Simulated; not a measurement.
Starting structure of a cell relaxation (symmetry kept):

```cif
data_structure
_symmetry_space_group_name_H-M 'P 1'
_symmetry_Int_Tables_number 1
_cell_length_a 8.1035
_cell_length_b 8.1035
_cell_length_c 8.1035
_cell_angle_alpha 145.774
_cell_angle_beta 145.774
_cell_angle_gamma 49.182
_cell_volume 167.58
loop_
_atom_site_label
_atom_site_type_symbol
_atom_site_fract_x
_atom_site_fract_y
_atom_site_fract_z
_atom_site_occupancy
Ba1 Ba 0.00000 0.00000 0.00000 1
Ba2 Ba 0.75000 0.25000 0.50000 1
Ge1 Ge 0.41678 0.41678 0.00000 1
Ge2 Ge 0.16678 0.66678 0.50000 1
Ge3 Ge 0.33322 0.83322 0.50000 1
Ge4 Ge 0.58322 0.58322 0.00000 1
```

These are results of DFT PBEsol, scalar-relativistic, plane waves, PAW, not measurements.

Cutoff 420 eV; k points 10×10×10 on the computed 6-atom cell (Γ-centred); Gaussian smearing, width 0.10 eV; no spin polarisation.

Task: What does it relax to?

Result: The volume drops by 0.83 Å³/atom to 27.10 Å³/atom, and the energy falls by 3.5 meV/atom. Final structure:
```yaml
crystal:
  lattice:
    - [-2.35901, 2.35901, 7.30500]
    - [2.35901, -2.35901, 7.30500]
    - [2.35901, 2.35901, -7.30500]
  atoms:
    - { symbol: Ba, position: [0.00000, 0.00000, 0.00000] }
    - { symbol: Ba, position: [0.75000, 0.25000, 0.50000] }
    - { symbol: Ge, position: [0.41620, 0.41620, 0.00000] }
    - { symbol: Ge, position: [0.16620, 0.66620, 0.50000] }
    - { symbol: Ge, position: [0.33380, 0.83380, 0.50000] }
    - { symbol: Ge, position: [0.58380, 0.58380, 0.00000] }
```

Cost: 1 run of about 3.3 core-minutes, on Arm Neoverse V2 (shared hosts).